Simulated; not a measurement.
# Deforming RbLaS$_{2}$

```xyz
4
Lattice="2.1480 1.2401 7.6433 -2.1480 1.2401 7.6433 0.0000 -2.4803 7.6433" Properties=species:S:1:pos:R:3 pbc="T T T"
Rb    0.0000    0.0000    0.0000
La    0.0000    0.0000   11.4650
S     0.0000    0.0000    5.3587
S     0.0000    0.0000   17.5713
```

Atom numbers follow the list: Rb1, La2, S3, S4.

The geometry is COD entry 4030785, unchecked; take it as a test cell.

No spin–orbit coupling, which matters for the heavy atoms here.

Level of theory: DFT, LDA, all-electron LAPW, scalar-relativistic.

Sampling and basis: a Γ-centred 7×7×7 k mesh, Fermi–Dirac smearing of 0.01 eV, basis error target 0.5 meV/atom, no spin polarisation.

The unchanged cell is at -2.85 GPa.

x, y and z are the Cartesian axes of the cell as listed; fractional coordinates follow a strain, and an engineering shear is twice the off-diagonal strain component.

Task: With this change (equal xy, yz and zx engineering shear strains of -2 %), what becomes of the energy and stress and forces and gap?

Result: Energy change +4 meV/atom; stress change (xx, yy, zz, yz, xz, xy) 0.31, -0.10, 0.10, 0.61, 0.82, 0.77 GPa, compression positive; change of the force on S3 (0.109, 0.078, 0.011) eV/Å; gap on the k mesh 2.48 → 2.41 eV.

Task: With this change (equal xy, yz and zx engineering shear strains of -1 %), what becomes of the energy and stress and forces and gap?

Result: Energy change under 1 meV/atom; stress change (xx, yy, zz, yz, xz, xy) 0.12, -0.07, 0.02, 0.30, 0.39, 0.38 GPa, compression positive; change of the force on S3 (0.052, 0.038, 0.003) eV/Å; gap on the k mesh 2.48 → 2.45 eV.

With equal xy, yz and zx engineering shear strains of +1 %: energy change under 1 meV/atom; stress change (xx, yy, zz, yz, xz, xy) -0.06, 0.11, 0.02, -0.29, -0.37, -0.36 GPa, compression positive; change of the force on S4 (0.049, 0.035, -0.003) eV/Å; gap on the k mesh 2.48 → 2.45 eV.

With equal xy, yz and zx engineering shear strains of +2 %: energy change +4 meV/atom; stress change (xx, yy, zz, yz, xz, xy) -0.07, 0.27, 0.10, -0.56, -0.72, -0.70 GPa, compression positive; change of the force on S4 (0.095, 0.068, -0.010) eV/Å; gap on the k mesh 2.48 → 2.43 eV.

Time and hardware: 5 timed runs behind this (inputs of 4 atoms) needed 35 s to 3.1 min of wall time each (median 3 min), on one thread of Arm Neoverse V2 or Intel Xeon 6975P-C (Granite Rapids). Launch command: `dft run input.yaml --threads 1 --pin off --max-ram 4096MiB --backend cpu --events-out ev --progress --plain --runs-dir out`. The hosts were shared with other jobs. The program was a development build.
